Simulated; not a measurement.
A plane-wave DFT run (scalar-relativistic PAW potentials unless the input names others): input and command.

```yaml
crystal:
  lattice:
    - [-2.0656598064, 2.0656598064, 7.0153716184]
    - [2.0656598064, -2.0656598064, 7.0153716184]
    - [2.0656598064, 2.0656598064, -7.0153716184]
  atoms:
    - { symbol: Rb, position: [0.647933334, 0.647933334, 0.0] }
    - { symbol: Rb, position: [0.352066666, 0.352066666, 0.0] }
    - { symbol: Mg, position: [0.0, 0.0, 0.0] }
    - { symbol: F, position: [0.0, 0.5, 0.5] }
    - { symbol: F, position: [0.5, 0.0, 0.5] }
    - { symbol: F, position: [0.8557822913, 0.8557822913, 0.0] }
    - { symbol: F, position: [0.1442177087, 0.1442177087, 0.0] }
basis:
  ecutwfc: 420
kpoints:
  mp_grid: { grid: [8, 8, 8] }
hamiltonian:
  xc: pbe
scf:
  max_iter: 100
output:
  forces: true
  eigenvalues: true
  stress: true
```

```bash
dft run input.yaml --threads 2 --pin off --max-ram 5120MiB --backend cpu --events-out ev --progress --plain --runs-dir out
```

What is wrong with this input?

The program refuses it, because of no occupation method (scf.occupations: {"method": "gaussian", "width": 0.05} → not typed). With the sound run's settings it is accepted.

Abridged log:
```
Error: YAML parse error: `scf.occupations.method` is required: fixed only where the cell keeps a band gap throughout the run, explicit beside scf.occupations.values (under evaluate: without them), else a smearing such as fermi_dirac (scf.occupations.width is optional; its entry in the input reference gives the default)
```